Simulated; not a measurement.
**Debugging a calculation of GeSe₂**

The input below was meant for crystalline GeSe₂, with PBE, plane waves and PAW.

```yaml
crystal:
  lattice:
    - [-2.9683150457, 2.9683150457, 4.7856540259]
    - [2.9683150457, -2.9683150457, 4.7856540259]
    - [2.9683150457, 2.9683150457, -4.7856540259]
  atoms:
    - { symbol: Ge, position: [0.75, 0.25, 0.5] }
    - { symbol: Ge, position: [0.0, 0.0, 0.0] }
    - { symbol: Se, position: [0.63704322, 0.625, 0.51204322] }
    - { symbol: Se, position: [0.375, 0.88704322, 0.01204322] }
    - { symbol: Se, position: [0.875, 0.36295678, 0.98795678] }
    - { symbol: Se, position: [0.11295678, 0.125, 0.48795678] }
basis:
  ecutwfc: 420
kpoints:
  mp_grid: { grid: [6, 6, 6] }
hamiltonian:
  xc: pbe
scf:
  occupations: { method: gaussian, width: 0.02 }
  max_iter: 2
  convergence: { accept_max_iter: true }
  initial_density: { chi_scale: 0, normalization: atom }
output:
  forces: true
  stress: true
  eigenvalues: true
```

Command:

```bash
dft run input.yaml --threads 1 --pin off --max-ram 2560MiB --backend cpu --events-out ev --progress --plain --runs-dir out
```

From the log (HF is the Harris–Foulkes energy, dr2 the density residual in eV):

```text
Warning: output.stress: scf.convergence.accept_max_iter lets an SCF close with its threshold on dr2 unmet. What such a close leaves in the stress no threshold then bounds, and a free energy that looks settled does not show it. To mend it, remove scf.convergence.accept_max_iter
Pseudopotential: Ge, paw, valence charge 14, recommended cutoff 420 eV (normal)
Pseudopotential: Se, paw, valence charge 16, recommended cutoff 420 eV (normal)
Crystal: 6 atoms, lattice volume = 168.664 Å³
Basis set: ecut = 420 eV, 3283 PW (Γ), exchange–correlation on 90×90×90 points (8 copies of the dense FFT grid, shifted against one another)
Bands: 56, of which v1, the nominal top of the filled ones, is band 46 counted from 1 (45 counted from 0)
Symmetry: 8 space group operations
Space group: I-42d (ITA 122), of the structure as read, at distance tolerance 5.5e-5 Å
k-points: 30 of 216 (time reversal used)
Initial density: superposition of atomic densities
SCF iter   1: HF=-30468.164249 eV  Δρ=3.12e-2  dr2=1.75e0
SCF iter   2: F=-30467.746796 eV  HF=-30467.823910 eV  Δρ=1.65e-2  dr2=3.61e-1
stopped at the declared iteration budget: scf.max_iter = 2 spent with dr2 = 3.6e-1 eV against the standard gate 1.0e-7 eV (scf.convergence.accept_max_iter; the run is reported unconverged — every observable carries the unconverged density's error)
SCF 1 stopped at its iteration budget after 2 iterations (unconverged): F = -30467.746796 eV  dr2 = 3.61e-1
SCF stopped at the declared iteration budget after 2 iterations (unconverged)
Free energy (F): -30467.746796 eV
E sigma→0 (E₀):  -30467.746796 eV
Fermi energy:    6.234015 eV
--- Forces (eV/Å), atoms counted from 1 ---
  atom   1  Ge     0.00000000     0.00000000     0.00000000
  atom   2  Ge    -0.00000000     0.00000000    -0.00000000
  atom   3  Se     0.00000000    -0.31267360    -0.00000000
  atom   4  Se    -0.31267360    -0.00000000     0.00000000
  atom   5  Se     0.31267360    -0.00000000    -0.00000000
  atom   6  Se     0.00000000     0.31267360     0.00000000
--- Stress (GPa, compression-positive) ---
        2.460991      -0.000000      -0.000000
       -0.000000       2.460991       0.000000
       -0.000000       0.000000       2.022523
  P = ⅓ Tr σ = 2.3148 GPa (23.148 kbar)
```

Question: What is wrong, and how is it cured?

Answer: The fault is an unconverged density accepted at the iteration limit. The numbers come from a density that isn't self-consistent. The cure is a higher limit and no acceptance.

The change to the input (which also takes the starting density of the reference run):

```diff
 scf:
-  max_iter: 2
-  convergence: { accept_max_iter: true }
-  initial_density: { chi_scale: 0, normalization: atom }
```

With the mended input the run converges and gives a pressure of 2.07 GPa, a gap on the mesh of 1.66 eV.

The mended run took 29 s on 1 thread of Arm Neoverse V2, with other jobs on the host, peak memory 0.5 GiB.

This form isn't the usual stable structure of the compound.